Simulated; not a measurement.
PbI2 (P6_3mc) under strain

A 6-atom cell of PbI2 started from a crystallographic database, relaxed with r2SCAN+rVV10. It is hexagonal, P6_3mc (No. 186); a = 4.561 Å, c = 14.130 Å in the conventional setting, 42.43 Å³ an atom. Around Pb lie 6 I at 3.24 Å; around I lie 3 Pb at 3.24 Å.

The axes x, y and z are those of this cell:
```
CELL_PARAMETERS angstrom
4.56145 0.00000 0.00000
-2.28072 3.95033 0.00000
0.00000 0.00000 14.12968
ATOMIC_POSITIONS crystal
Pb 0.33333 0.66667 0.00002
Pb 0.66667 0.33333 0.50002
I 0.33333 0.66667 0.36686
I 0.66667 0.33333 0.86686
I 0.00000 0.00000 0.63312
I 0.00000 0.00000 0.13312
```

Unstrained: With PBE the gap is 2.237 eV and direct, at Γ. r2SCAN gives a direct gap of 2.636 eV at Γ. With HSE06 the gap is 2.941 eV and direct, at Γ. Meshes: PBE 6×6×2, r2SCAN 6×6×2, HSE06 6×6×2. Strains are changes of length per length. After each strain the atoms were relaxed again with r2SCAN+rVV10 in this cell and within any symmetry left, so distortions that break it or need a larger cell weren't tested; points keep the names that they have in the unstrained zone. No spin polarisation and no zero-point or thermal motion.

Changes of the least gap in eV (an overlap counts as a negative gap):

| strain | volume change (%) | space group | PBE | r2SCAN | HSE06 |
| --- | --- | --- | --- | --- | --- |
| isotropic -5.21 % on every length | -14.8 | P6_3mc | -0.320 | -0.310 | -0.390 |
| uniaxial -5.91 % along z | -5.9 | P6_3mc | -0.188 | -0.199 | -0.202 |
| uniaxial -4.95 % along y | -4.9 | Cmc2_1 | -0.061 | -0.057 | – |

Isotropic -5.21 % on every length. HSE06: the gap goes from 2.941 to 2.552 eV (-0.390 eV). Stress change with PBE, compression positive: xx +3.97, yy +3.97, zz +4.23 GPa. For HSE06, dE_g/d ln V = 2.4 eV over this step.

Uniaxial -5.91 % along z, other directions held. HSE06: the gap goes from 2.941 to 2.739 eV (-0.202 eV). Stress change with PBE, compression positive: xx +0.95, yy +0.95, zz +1.61 GPa.

Uniaxial -4.95 % along y, other directions held. r2SCAN: the gap goes from 2.636 to 2.579 eV (-0.057 eV). Stress change with PBE, compression positive: xx +0.72, yy +1.39, zz +0.62 GPa.

Spin-orbit coupling is left out; in compounds of Pb, Bi, Tl or Hg it can lower a gap by up to about 1 eV, split its edges or invert the bands.

The meshes of the hybrids are coarse, so their gaps aren't converged to the digits shown.

Wall times with 6 atoms in the input: PBE single point (4 runs), 4 to 7.1 s each; r2SCAN single point (4 runs), 7 to 13 s each; HSE06 single point (3 runs), 3 to 4.2 min each. They ran on 4 threads of Intel Xeon Platinum 8488C (Sapphire Rapids). Launch command: `dft run input.yaml --threads 4 --pin off --max-ram 4608MiB --backend cpu --events-out ev --progress --plain --runs-dir out`. The times give a sense of scale, and aren't a controlled comparison. The hosts were shared with other jobs. The program was a development build.
